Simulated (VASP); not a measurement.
# MoSe2 (R3m) in VASP: further runs

One crystal, MoSe2, is run at these levels: PBEsol; tasks: single point.

All numbers are computed with VASP 6.6.1; they aren't measurements. Logs are shortened: lines on timing, memory, paths and dates and some standing lists are left out, and cuts for length are marked.

### Step 1. The structure

It takes space group R3m (No. 160, trigonal). Conventional cell: a = 3.292 Å, b = 3.292 Å, c = 19.392 Å, α = 90.00°, β = 90.00°, γ = 120.00°. Mo (site symmetry 3m) is surrounded by 6 Se at 2.49 Å. Se (site symmetry 3m) has 3 Mo at 2.49 Å as nearest neighbours. Around Se (site symmetry 3m) lie 3 Mo at 2.49 Å.

Measurements of this composition are mostly on another form, of space group No. 194.

### Step 2. Single point, PBEsol, collinear spin, typed start

File INCAR:

```
SYSTEM = MoSe2
PREC     = Accurate       ! precision mode
ENCUT    = 520            ! plane-wave cutoff, eV
EDIFF    = 1E-6           ! SCF threshold, eV
ISMEAR   = 0              ! smearing method
SIGMA    = 0.05           ! smearing width, eV
LREAL    = .False.        ! projectors in reciprocal space
LASPH    = .True.         ! aspherical terms in the spheres
NELM     = 150            ! most SCF steps
ALGO     = Normal         ! electronic algorithm
ISIF     = 2              ! what is computed and relaxed
LWAVE    = .False.        ! write WAVECAR
LCHARG   = .False.        ! write CHGCAR
ISPIN    = 2              ! spin polarisation
MAGMOM   = 2 0 0          ! initial moments
LORBIT   = 11             ! projections on sites
LMAXMIX  = 4              ! l up to which the mixer works
GGA      = PS             ! functional
NBANDS   = 24             ! bands
```

File KPOINTS:

```
regular mesh
0
Gamma
  7 7 7
  0 0 0
```

File POSCAR:

```
MoSe2
1.0
    1.6460005300      0.9503188500      6.4639983700
   -1.6460005300      0.9503188500      6.4639983700
    0.0000000000     -1.9006377000      6.4639983700
Mo Se
1 2
Direct
    0.6667000000      0.6667000000      0.6667000000
    0.2503666667      0.2503666667      0.2503666667
    0.4167000000      0.4167000000      0.4167000000
```

Potentials or basis: VASP PAW PBE potentials, release 64 (Mo_sv, Se).

The run is started by

```
$ cat potpaw_PBE.64/Mo_sv/POTCAR potpaw_PBE.64/Se/POTCAR > POTCAR
$ mpirun -np 1 vasp_std > vasp.out
```

OUTCAR:

```text
SYSTEM = MoSe2
   PREC = Accurate
   ENCUT = 520
   EDIFF = 1E-6
   ISMEAR = 0
   LREAL = .False.
   LASPH = .True.
   NELM = 150
   ISIF = 2
   ISPIN = 2
   LORBIT = 11
   GGA = PS

 ion  position               nearest neighbor table
   1  0.667  0.667  0.667-   2 2.49   2 2.49   2 2.49   3 2.49   3 2.49   3 2.49
   2  0.250  0.250  0.250-   1 2.49   1 2.49   1 2.49
   3  0.417  0.417  0.417-   1 2.49   1 2.49   1 2.49

  LATTYP: Found a trigonal (rhomboedric) cell.
 ALAT       =     6.7376330108
 COS(alpha) =     0.8806354861

  Lattice vectors:

 A1 = (   1.6460005300,   0.9503188500,   6.4639983700)
 A2 = (  -1.6460005300,   0.9503188500,   6.4639983700)
 A3 = (   0.0000000000,  -1.9006377000,   6.4639983700)

Analysis of symmetry for initial positions (statically):
=====================================================================
 Subroutine PRICEL returns:
 Original cell was already a primitive cell.

 Routine SETGRP: Setting up the symmetry group for a
 trigonal (rhombohedral) supercell.

 Subroutine GETGRP returns: Found  6 space group operations
 (whereof  6 operations were pure point group operations)
 out of a pool of 12 trial point group operations.

The static configuration has the point symmetry C_3v.

Analysis of symmetry for dynamics (positions and initial velocities):
=====================================================================
 Subroutine PRICEL returns:
 Original cell was already a primitive cell.

 Routine SETGRP: Setting up the symmetry group for a
 trigonal (rhombohedral) supercell.

 Subroutine GETGRP returns: Found  6 space group operations
 (whereof  6 operations were pure point group operations)
 out of a pool of 12 trial point group operations.

The dynamic configuration has the point symmetry C_3v.

Analysis of structural, dynamic, and magnetic symmetry:
=====================================================================
 Subroutine PRICEL returns:
 Original cell was already a primitive cell.

 Routine SETGRP: Setting up the symmetry group for a
 trigonal (rhombohedral) supercell.

 Subroutine GETGRP returns: Found  6 space group operations
 (whereof  6 operations were pure point group operations)
 out of a pool of 12 trial point group operations.

The overall configuration has the point symmetry C_3v.

 Subroutine INISYM returns: Found  6 space group operations
 (whereof  6 operations are pure point group operations),
 and found     1 'primitive' translations

----------------------------------------------------------------------------------------

                                     Primitive cell

  volume of cell :      60.6669

  direct lattice vectors                    reciprocal lattice vectors
     1.646000530  0.950318850  6.463998370     0.303766609  0.175379734  0.051567670
    -1.646000530  0.950318850  6.463998370    -0.303766609  0.175379734  0.051567670
     0.000000000 -1.900637700  6.463998370     0.000000000 -0.350759467  0.051567670

  length of vectors
     6.737633011  6.737633011  6.737633011     0.354529870  0.354529870  0.354529869

  position of ions in fractional coordinates (direct lattice)
     0.666700000  0.666700000  0.666700000
     0.250366667  0.250366667  0.250366667
     0.416700000  0.416700000  0.416700000

  ion indices of the primitive-cell ions
   primitive index   ion index
                 1           1
                 2           2
                 3           3

----------------------------------------------------------------------------------------

 KPOINTS: regular mesh

Automatic generation of k-mesh.
 Grid dimensions read from file:
 generate k-points for:    7    7    7

 Generating k-lattice:

  Cartesian coordinates                     Fractional coordinates (reciprocal lattice)
     0.043395230  0.025054248  0.007366810     0.142857143  0.000000000  0.000000000
    -0.043395230  0.025054248  0.007366810     0.000000000  0.142857143  0.000000000
     0.000000000 -0.050108495  0.007366810     0.000000000  0.000000000  0.142857143

  Length of vectors
     0.050647124  0.050647124  0.050647124

  Shift w.r.t. Gamma in fractional coordinates (k-lattice)
     0.000000000  0.000000000  0.000000000

 Subroutine IBZKPT returns following result:
 ===========================================

 Found     44 irreducible k-points:

 Following reciprocal coordinates:
            Coordinates               Weight
  0.000000  0.000000  0.000000      1.000000
  0.142857  0.000000  0.000000      6.000000
  0.285714  0.000000  0.000000      6.000000
  0.428571  0.000000  0.000000      6.000000
  0.142857  0.142857  0.000000      6.000000
  0.285714  0.142857  0.000000     12.000000
[... 16 lines left out ...]
  0.285714  0.285714  0.142857      6.000000
  0.428571  0.285714  0.142857     12.000000
 [... further k-points ...]
   k-points           NKPTS =     44   k-points in BZ     NKDIM =     44   number of bands    NBANDS=     24
   number of dos      NEDOS =    301   number of ions     NIONS =      3
   total plane-waves  NPLWV = 125000
   dimension x,y,z NGX =    50 NGY =   50 NGZ =   50
   dimension x,y,z NGXF=   100 NGYF=  100 NGZF=  100
   ions per type =               1   2
   NGX,Y,Z   is equivalent  to a cutoff of  12.34, 12.34, 12.34 a.u.
   NGXF,Y,Z  is equivalent  to a cutoff of  24.67, 24.67, 24.67 a.u.
 SYSTEM =  MoSe2
   PREC   = accura    normal or accurate (medium, high low for compatibility)
   ISTART =      0    job   : 0-new  1-cont  2-samecut
   ICHARG =      2    charge: 1-file 2-atom 10-const
   ISPIN  =      2    spin polarized calculation?
   LNONCOLLINEAR =      F non collinear calculations
   LSORBIT =      F    spin-orbit coupling
   LASPH  =      T    aspherical Exc in radial PAW
   ENCUT  =  520.0 eV  38.22 Ry    6.18 a.u.  12.53 12.53 12.53*2*pi/ulx,y,z
   NELM   =    150;   NELMIN=  2; NELMDL= -5     # of ELM steps
   EDIFF  = 0.1E-05   stopping-criterion for ELM
   LREAL  =      F    real-space projection
   EDIFFG = 0.1E-04   stopping-criterion for IOM
   NSW    =      0    number of steps for IOM
   IBRION =     -1    ionic relax: 0-MD 1-quasi-New 2-CG
   NFREE  =      0    steps in history (QN), initial steepest desc. (CG)
   ISIF   =      2    stress and relaxation
   ISYM   =      2    0-nonsym 1-usesym 2-fastsym
   POTIM  = 0.5000    time-step for ionic-motion
   TEBEG  =    0.0;   TEEND  =   0.0 temperature during run
   PSTRESS=    0.0 pullay stress
   NELECT =      26.0000    total number of electrons
   NUPDOWN=      -1.0000    fix difference up-down
   EMIN   =  10.00;   EMAX   =-10.00  energy-range for DOS
   EFERMI =   0.00;   METHOD = LEGACY
   ISMEAR =     0;   SIGMA  =   0.05  broadening in eV -4-tet -1-fermi 0-gaus
   EFERMI_NEDOS =   21; number of points for ismear=-14 and -15
   IALGO  =     38    algorithm
   IMIX   =      4    mixing-type and parameters
     AMIX     =   0.40;   BMIX     =  1.00
     AMIX_MAG =   1.60;   BMIX_MAG =  1.00
  volume/ion in A,a.u.               =      20.22       136.47
  Fermi-wavevector in a.u.,A,eV,Ry     =   1.234285  2.332460 20.727914  1.523459
  Thomas-Fermi vector in A             =   2.368981
   LORBIT       =     11    0 simple, 1 ext, 2 COOP (PROOUT), +10 PAW based schemes
   GGA     = PS    functional components
   LHFCALC =     F    Hartree Fock is set to
   AEXX    =    0.0000 exact exchange contribution
   IVDW    =     0    specifies the selected vdW correction
   LEPSILON=     F    determine dielectric tensor
   LRPA    =     F    only Hartree local field effects (RPA)
 spin polarized calculation
 Gauss-broadening in eV      SIGMA  =   0.05
  energy-cutoff  :      520.00
  volume of cell :       60.67
 maximum number of plane-waves:      1657
 NGX is ok and might be reduce to    50
   NGX = 25   NGY = 25   NGZ = 25

 number of electron      26.0000000 magnetization      -0.0000242

 number of electron      26.0000000 magnetization       0.0000147

 Free energy of the ion-electron system (eV)
  ---------------------------------------------------
  ext. energy  EPLUGINS =         0.00000000
  ---------------------------------------------------
  free energy    TOTEN  =       -21.58839876 eV

  energy without entropy =      -21.58839876  energy(sigma->0) =      -21.58839876

 E-fermi :   6.8032     XC(G=0): -10.7734

 val. band max:        6.4112777369   @ k =   0.4286   0.4286   0.4286
 cond. band min:       7.4508161660   @ k =  -0.2857   0.1429   0.0000
 fundamental gap:      1.0395384291
 Fermi energy:         6.8032146557

 spin component 1

 k-point     1 :       0.0000    0.0000    0.0000
  band No.  band energies     occupation
      1     -54.7920      1.00000
      2     -29.0029      1.00000
      3     -28.8233      1.00000
      4     -28.8233      1.00000
      5      -8.6679      1.00000
      6      -7.1793      1.00000
[... 16 lines left out ...]
     23      18.6442      0.00000
     24      18.6442      0.00000
[... 598 lines left out ...]
      2     -28.9729      1.00000
      3     -28.9546      1.00000
      4     -28.8624      1.00000
      5      -7.7647      1.00000
      6      -6.9882      1.00000
[... 16 lines left out ...]
     23      17.4915      0.00000
     24      18.1082      0.00000

 [... further k-points ...]

 spin component 2

 k-point     1 :       0.0000    0.0000    0.0000
  band No.  band energies     occupation
      1     -54.7920      1.00000
      2     -29.0029      1.00000
      3     -28.8233      1.00000
      4     -28.8233      1.00000
      5      -8.6679      1.00000
      6      -7.1793      1.00000
[... 16 lines left out ...]
     23      18.6442      0.00000
     24      18.6442      0.00000
[... 598 lines left out ...]
      2     -28.9729      1.00000
      3     -28.9546      1.00000
      4     -28.8624      1.00000
      5      -7.7647      1.00000
      6      -6.9882      1.00000
[... 16 lines left out ...]
     23      17.4915      0.00000
     24      18.1082      0.00000

 [... further k-points ...]
[... 5 lines left out ...]
  --------------------------------------------------------------------------------------
  -------------------------------------------------------------------------------------
  Total        0.5385948      0.5385948      2.6164285      0.0000000      0.0000000      0.0000000
  in kB       14.2239732     14.2239732     69.0983465      0.0000000      0.0000000      0.0000000
  external PRESSURE =      32.5154310 kB  Pullay stress =       0.0000000 kB

 VOLUME and BASIS-vectors are now :
 -----------------------------------------------------------------------------
  energy-cutoff  :      520.00
  volume of cell :       60.67
      direct lattice vectors                 reciprocal lattice vectors
     1.646000530  0.950318850  6.463998370     0.303766609  0.175379734  0.051567670
    -1.646000530  0.950318850  6.463998370    -0.303766609  0.175379734  0.051567670
     0.000000000 -1.900637700  6.463998370     0.000000000 -0.350759467  0.051567670

 POSITION                                       TOTAL-FORCE (eV/Angst)
 -----------------------------------------------------------------------------------
      0.00000      0.00000     12.92864         0.000000      0.000000      0.108621
      0.00000      0.00000      4.85511         0.000000     -0.000000     -0.864341
      0.00000      0.00000      8.08064         0.000000     -0.000000      0.755721
 -----------------------------------------------------------------------------------
    total drift:                                0.000000     -0.000000     -0.000098

  FREE ENERGIE OF THE ION-ELECTRON SYSTEM (eV)
  ---------------------------------------------------
  free  energy   TOTEN  =       -21.5883987644 eV

  energy  without entropy=      -21.5883987644  energy(sigma->0) =      -21.58839876

 total charge

# of ion       s       p       d       tot
------------------------------------------
    1        2.287   6.200   4.018  12.505
    2        1.479   2.343   0.071   3.893
    3        1.479   2.340   0.071   3.890
--------------------------------------------------
tot          5.245  10.882   4.160  20.288

 magnetization (x)

# of ion       s       p       d       tot
------------------------------------------
    1        0.000  -0.000  -0.000   0.000
    2       -0.000  -0.000   0.000  -0.000
    3       -0.000  -0.000   0.000  -0.000
--------------------------------------------------
tot          0.000  -0.000   0.000  -0.000
```

Wall time 4.5 min (1 thread of AMD EPYC 9R45 (Zen 5), shared host); peak memory 0.46 GiB.

What came out:

- Free energy: -21.5884 eV
- Pressure: 3.3 GPa
- Largest force: 0.864 eV/Å
- Band gap on the k mesh: 1.04 eV, indirect (least direct gap 1.82 eV)
- Net moment: 0.00 μB per cell
- Valence electrons inside the program's atomic spheres: Mo 12.51; Se 3.89

Forces in eV/Å, atoms in the order of the input:
```
Mo   0.000  0.000  0.109
Se   0.000  0.000 -0.864
Se   0.000  0.000  0.756
```

Stress tensor (GPa, compression positive):
```
1.42 0.00 0.00
0.00 1.42 0.00
0.00 0.00 6.91
```

Caveat: the PAW data sets were made with another functional, which shifts forces and pressure a little; an odd mesh through Γ misses points on the zone boundary, where band edges often lie.

### Step 3. Single point, PBEsol, collinear spin, zero start

File INCAR:

```
ALGO = Normal
EDIFF = 1E-6
ENCUT = 520
GGA = PS
ISIF = 2
ISMEAR = 0
ISPIN = 2
LASPH = True
LCHARG = True
LELF = True
LMAXMIX = 4
LORBIT = 11
LREAL = False
LVHAR = True
LWAVE = False
MAGMOM = 0 0 0
NBANDS = 24
NELM = 150
PREC = Accurate
SIGMA = 0.05
```

File KPOINTS:

```
k-points
0
Gamma
  7 7 7
```

POSCAR is that of step 2.

Potentials or basis: VASP PAW PBE potentials, release 64 (Mo_sv, Se).

The run is started by

```
$ cat potpaw_PBE.64/Mo_sv/POTCAR potpaw_PBE.64/Se/POTCAR > POTCAR
$ mpirun -np 1 vasp_std > vasp.out
```

Wall time 4.1 min (1 thread of AMD EPYC 9R45 (Zen 5), shared host); peak memory 0.45 GiB.

The run converged. Its results:

* Free energy: -21.5884 eV
* Pressure: 3.3 GPa
* Largest force: 0.864 eV/Å
* Band gap on the k mesh: 1.04 eV, indirect (least direct gap 1.82 eV)
* Net moment: 0.00 μB per cell
* Valence electrons inside the program's atomic spheres: Mo 12.51; Se 3.89

Forces in eV/Å, atoms in the order of the input:
```
Mo   0.000  0.000  0.109
Se   0.000  0.000 -0.864
Se   0.000  0.000  0.756
```

Stress tensor (GPa, compression positive):
```
1.42 0.00 0.00
0.00 1.42 0.00
0.00 0.00 6.91
```

Levels at points of the mesh, in eV from the valence-band top:
Spin up:
| k point | band 11 | band 12 | band 13 | band 14 | band 15 | band 16 |
| --- | --- | --- | --- | --- | --- | --- |
| (0.00, 0.00, 0.00) | -1.87 | -1.11 | -0.88 | 2.37 | 2.37 | 2.86 |
Spin down:
| k point | band 9 | band 10 | band 11 | band 12 | band 13 | band 14 | band 15 | band 16 | band 17 | band 18 |
| --- | --- | --- | --- | --- | --- | --- | --- | --- | --- | --- |
| (0.00, 0.00, 0.00) | -2.94 | -1.87 | -1.87 | -1.11 | -0.88 | 2.37 | 2.37 | 2.86 | 2.86 | 5.05 |

Caveat: the PAW data sets were made with another functional, which shifts forces and pressure a little; an odd mesh through Γ misses points on the zone boundary, where band edges often lie.

(Continued in part 2 of 2.)
